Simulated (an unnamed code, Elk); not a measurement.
**MgRh: Fourier components of the all-electron density**

```xyz
2
Lattice="3.0869 0.0000 0.0000 0.0000 3.0869 0.0000 0.0000 0.0000 3.0869" Properties=species:S:1:pos:R:3 pbc="T T T"
Mg    0.0000    0.0000    0.0000
Rh    1.5434    1.5434    1.5434
```

Atom numbers follow the list: Mg1, Rh2.

Structure from Materials Project entry mp-1172 (possibly hypothetical), not relaxed further.

Spin polarisation is left out, and whether a magnetic state lies lower isn't shown here.

Level of theory: DFT, PBE, all-electron APW+lo, Dirac cores, scalar-relativistic bands (Elk 11.2.3 with local patches).

Settings: a Γ-centred 11×11×11 k mesh, Fermi–Dirac smearing of 0.0544 eV, R·Kmax = 8 on the mean sphere radius, lmax = 10, no spin polarisation; Elk's stock basis has no local orbital for empty d or f shells, so empty levels can lie too high; the unnamed code's LAPW agrees with Elk's plain run of this crystal in finding no gap (where the two part, Elk's levels and gaps are left out).

|F| is in electrons for the cell listed above (2 atoms), for atoms at rest (no thermal factor, no anomalous dispersion); h k l refer to that cell's reciprocal vectors, one member of each set of equal d and |F|.

| h k l | count | d (Å) | sin θ/λ (1/Å) | F modulus (e) |
| --- | --- | --- | --- | --- |
| 1 0 0 | 6 | 3.0869 | 0.162 | 28.96 |
| 0 1 -1 | 12 | 2.1827 | 0.229 | 42.52 |
| 1 1 -1 | 8 | 1.7822 | 0.281 | ? |
| 2 0 0 | 6 | 1.5434 | 0.324 | 36.58 |
| 1 0 2 | 24 | 1.3805 | 0.362 | ? |
| 1 1 2 | 24 | 1.2602 | 0.397 | ? |
| 0 2 -2 | 12 | 1.0914 | 0.458 | 29.98 |
| 1 2 -2 | 24 | 1.0290 | 0.486 | 18.49 |
| 0 3 0 | 6 | 1.0290 | 0.486 | 18.33 |
| 3 0 -1 | 24 | 0.9761 | 0.512 | 27.74 |
| 3 1 1 | 24 | 0.9307 | 0.537 | 17.59 |
| 2 -2 2 | 8 | 0.8911 | 0.561 | 26.17 |
| 2 3 0 | 24 | 0.8561 | 0.584 | 16.97 |
| 1 -2 -3 | 48 | 0.8250 | 0.606 | 24.73 |
| 0 4 0 | 6 | 0.7717 | 0.648 | 23.45 |
| 2 -2 -3 | 24 | 0.7487 | 0.668 | 16.02 |
| 4 0 1 | 24 | 0.7487 | 0.668 | 15.91 |
| 4 1 -1 | 24 | 0.7276 | 0.687 | 22.50 |
| 3 3 0 | 12 | 0.7276 | 0.687 | 22.57 |
| 3 3 1 | 24 | 0.7082 | 0.706 | 15.59 |

Task: Fill in the row 1 0 2.

Result: |F| = 21.20 e.

Task: Fill in the row 1 1 2.

Result: |F| = 32.79 e.

Task: Fill in the row 1 1 -1.

Result: |F| = 23.89 e.

Task: What is F(000)?

Result: The number of electrons in the cell, 57.

Wall-clock times with 2 atoms in the input: unnamed code, 25 s on one thread of Arm Neoverse V1. Some hosts were shared with other jobs. The unnamed code was a development build.
